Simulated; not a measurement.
**ZnSb: further runs on the relaxed cell**

The task here is to estimate one member of a computed series from the others.

Computed with an electronic-structure code (DFT PBE, scalar-relativistic, plane waves, PAW, unless a step's input says otherwise).

## The system as given

It takes space group Pbca (No. 61, orthorhombic). Conventional cell: a = 6.283 Å, b = 7.816 Å, c = 8.216 Å, α = 90.00°, β = 90.00°, γ = 90.00°. Zn (site symmetry 1) has 4 Sb at 2.69 to 2.92 Å and 1 Zn at 2.72 Å as nearest neighbours. Sb (site symmetry 1) is surrounded by 4 Zn at 2.69 to 2.92 Å and 1 Sb at 2.84 Å.

As a file:

```cif
data_structure
_symmetry_space_group_name_H-M 'P 1'
_symmetry_Int_Tables_number 1
_cell_length_a 6.2825
_cell_length_b 7.8164
_cell_length_c 8.2165
_cell_angle_alpha 90.000
_cell_angle_beta 90.000
_cell_angle_gamma 90.000
_cell_volume 403.48
loop_
_atom_site_label
_atom_site_type_symbol
_atom_site_fract_x
_atom_site_fract_y
_atom_site_fract_z
_atom_site_occupancy
Zn1 Zn 0.45922 0.10662 0.87303 1
Zn2 Zn 0.04078 0.89338 0.37303 1
Zn3 Zn 0.95922 0.39338 0.12697 1
Zn4 Zn 0.54078 0.60662 0.62697 1
Zn5 Zn 0.54078 0.89338 0.12697 1
Zn6 Zn 0.95922 0.10662 0.62697 1
Zn7 Zn 0.04078 0.60662 0.87303 1
Zn8 Zn 0.45922 0.39338 0.37303 1
Sb1 Sb 0.14154 0.08287 0.10950 1
Sb2 Sb 0.35846 0.91713 0.60950 1
Sb3 Sb 0.64154 0.41713 0.89050 1
Sb4 Sb 0.85846 0.58287 0.39050 1
Sb5 Sb 0.85846 0.91713 0.89050 1
Sb6 Sb 0.64154 0.08287 0.39050 1
Sb7 Sb 0.35846 0.58287 0.10950 1
Sb8 Sb 0.14154 0.41713 0.60950 1
```

This cell was relaxed beforehand with the same method: volume 25.22 Å³/atom, gap on the mesh 0.17 eV.

The first run:

input.yaml reads:

```yaml
crystal:
  lattice:
    - [6.2825069351, 0.0, 0.0]
    - [0.0, 7.8163827872, 0.0]
    - [0.0, 0.0, 8.216493814]
  atoms:
    - { symbol: Zn, position: [0.459215941, 0.1066198065, 0.8730282973] }
    - { symbol: Zn, position: [0.040784059, 0.8933801935, 0.3730282973] }
    - { symbol: Zn, position: [0.959215941, 0.3933801935, 0.1269717027] }
    - { symbol: Zn, position: [0.540784059, 0.6066198065, 0.6269717027] }
    - { symbol: Zn, position: [0.540784059, 0.8933801935, 0.1269717027] }
    - { symbol: Zn, position: [0.959215941, 0.1066198065, 0.6269717027] }
    - { symbol: Zn, position: [0.040784059, 0.6066198065, 0.8730282973] }
    - { symbol: Zn, position: [0.459215941, 0.3933801935, 0.3730282973] }
    - { symbol: Sb, position: [0.1415352256, 0.0828652725, 0.1094971918] }
    - { symbol: Sb, position: [0.3584647744, 0.9171347275, 0.6094971918] }
    - { symbol: Sb, position: [0.6415352256, 0.4171347275, 0.8905028082] }
    - { symbol: Sb, position: [0.8584647744, 0.5828652725, 0.3905028082] }
    - { symbol: Sb, position: [0.8584647744, 0.9171347275, 0.8905028082] }
    - { symbol: Sb, position: [0.6415352256, 0.0828652725, 0.3905028082] }
    - { symbol: Sb, position: [0.3584647744, 0.5828652725, 0.1094971918] }
    - { symbol: Sb, position: [0.1415352256, 0.4171347275, 0.6094971918] }
basis:
  ecutwfc: 420
kpoints:
  mp_grid: { grid: [6, 6, 6] }
hamiltonian:
  xc: pbesol
scf:
  occupations: { method: gaussian, width: 0.02 }
output:
  forces: true
  stress: true
  eigenvalues: true
relax:
  adjacent_minimum: "off"
  f_tol: 0.005
  max_steps: 50
  cell: { stress_tol: 0.05 }
```

On the command line:

```sh
$ dft run input.yaml --threads 8 --pin off --max-ram 22528MiB --backend cpu --events-out ev --progress --plain --runs-dir out
```

Among the steps run: The cell under PBEsol; The cell under PBE+D3(BJ); Relaxing with LDA; The cell under r2SCAN.

One of the session's tables, all rows but one given; the rest of the session is left out.

It belongs to the step «Relaxed cells side by side». 

| functional | a (Å) | b (Å) | c (Å) | volume (Å³/atom) | gap on the mesh (eV) |
| --- | --- | --- | --- | --- | --- |
| PBE | 6.283 | 7.816 | 8.216 | 25.22 | 0.17 |
| PBEsol | 6.150 | 7.669 | 8.062 | 23.77 | 0.20 |
| PBE+D3(BJ) | ? | ? | ? | ? | ? |
| LDA | 6.095 | 7.571 | 7.973 | 22.99 | 0.22 |
| r2SCAN | 6.224 | 7.725 | 8.140 | 24.46 | 0.50 |

**Question.** Estimate the row for PBE+D3(BJ).

As computed: a (Å): 6.174; b (Å): 7.681; c (Å): 8.067; volume (Å³/atom): 23.91; gap on the mesh (eV): 0.25. In the column «a (Å)» it lies between PBEsol (6.150) and r2SCAN (6.224).

Wall-clock times with 16 atoms in the input, where recorded: PBEsol cell relaxation, 2.2 min; PBE+D3(BJ) cell relaxation, 2.3 min; LDA cell relaxation, 2.4 min; PBE cell relaxation, 2.9 min; r2SCAN cell relaxation, 4.3 min. They ran on 8 threads of Intel Xeon 6975P-C (Granite Rapids). This isn't a like-for-like benchmark. The hosts were shared with other jobs. The program was a development build.
